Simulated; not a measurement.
**TiPt: all-electron results**

```yaml
crystal:
  lattice:
    - [3.19200, 0.00000, 0.00000]
    - [0.00000, 3.19200, 0.00000]
    - [0.00000, 0.00000, 3.19200]
  atoms:
    - { symbol: Ti, position: [0.50000, 0.50000, 0.50000] }
    - { symbol: Pt, position: [0.00000, 0.00000, 0.00000] }
```

Atom numbers follow the list: Ti1, Pt2.

The cell is COD entry 1523470, as deposited and not checked against the literature; nothing was relaxed.

No spin–orbit coupling, which matters for the heavy atoms here.

The calculation used DFT, PBE, all-electron LAPW, scalar-relativistic.

The runs use a Γ-centred 10×10×10 k mesh, Fermi–Dirac smearing of 0.05 eV, basis error target 0.5 meV/atom, no spin polarisation.

```json
{
  "Band gap": "none: bands cross the Fermi level, a metal",
  "Volume per atom": "109.7 bohr³"
}
```

Question: Density of states at the Fermi level (0.2 eV bin): what does the calculation give?

Answer: 2.73 states/eV per cell.

Question: Predict this quantity. Löwdin charges (with 0.29 e of the cell spilling out of the atomic basis, so their sizes and signs hang on that basis).

Answer: Ti1 0.30, Pt2 -0.01 e.

Question: Predict this quantity. Pressure at this cell.

Answer: -1.95 GPa.

Time and hardware: the run behind this (2 atoms in its input) took 18 s on one thread (processor not recorded). Launch command: `dft run input.yaml --threads 1 --pin off --max-ram 2048MiB --backend cpu --events-out ev --progress --plain --runs-dir out`. The program was a development build.
